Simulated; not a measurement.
## ScPt3, one cell by several methods

```
Sc Pt
1.0
     3.95400   -0.01977   -0.01977
    -0.01977    3.95400   -0.01977
    -0.01977   -0.01977    3.95400
Sc Pt
1 3
Direct
  0.00000 0.00000 0.00000
  0.00000 0.50000 0.50000
  0.50000 0.00000 0.50000
  0.50000 0.50000 0.00000
```

Atoms are numbered in the order listed.

The cell is COD entry 1523300, as deposited and not checked against the literature; nothing was relaxed. The listed cell was then made from it by scaling, straining or moving an atom.

Spin polarisation is left out, and whether a magnetic state lies lower isn't shown here.

Spin–orbit coupling is left out, though it moves levels of the heavy atoms by tenths of an eV or more.

Methods: DFT, PBEsol, PAW with the program's default frozen-core files, scalar-relativistic; DFT, PBEsol, all-electron PAW with datasets made for the crystal, scalar-relativistic; DFT, PBEsol, all-electron LAPW, scalar-relativistic.

For PAW: a Γ-centred 9×9×9 k mesh, Fermi–Dirac smearing of 0.03 eV, cutoff 420 eV, no spin polarisation; the PAW files were made with PBE, and the program remakes their frozen cores for this functional. The crystal-made all-electron datasets (AE datasets) take a cutoff of 260 eV at this cell. LAPW targets a basis error of 0.5 meV/atom. The runs share mesh, smearing and spin set-up. Plane-wave (PAW) pressures include the program's estimate of the Pulay term.

Stress and pressure are positive in compression.

The change that made this cell: equal xy, yz and zx engineering shear strains of -1 %.

Spin–orbit coupling is left out, which moves gradients at and beside heavy atoms by some per cent and at worst by a factor of two.

In a metal, gradients converge slowly with the k mesh: the values move by tens of per cent from one mesh to another, at times in sign, so only the comparison on one mesh counts.

```csv
quantity,PAW,AE datasets,LAPW
pressure (GPa),-0.17,-0.17,-0.17
stress yz (GPa),1.29,1.29,1.29
stress xz (GPa),1.29,1.29,1.29
stress xy (GPa),1.29,1.29,1.29
largest principal field gradient Vzz at Pt2 (10²¹ V/m²),-5.23,-5.24,–
```

Cost: 3 timed runs behind this (inputs of 4 atoms) took 12 s to 3.9 min of wall time each, on one thread of Arm Neoverse V1. Launch command: `dft run input.yaml --threads 1 --pin off --max-ram 4096MiB --backend cpu --events-out ev --progress --plain --runs-dir out`. The hosts were shared with other jobs. The program was a development build.
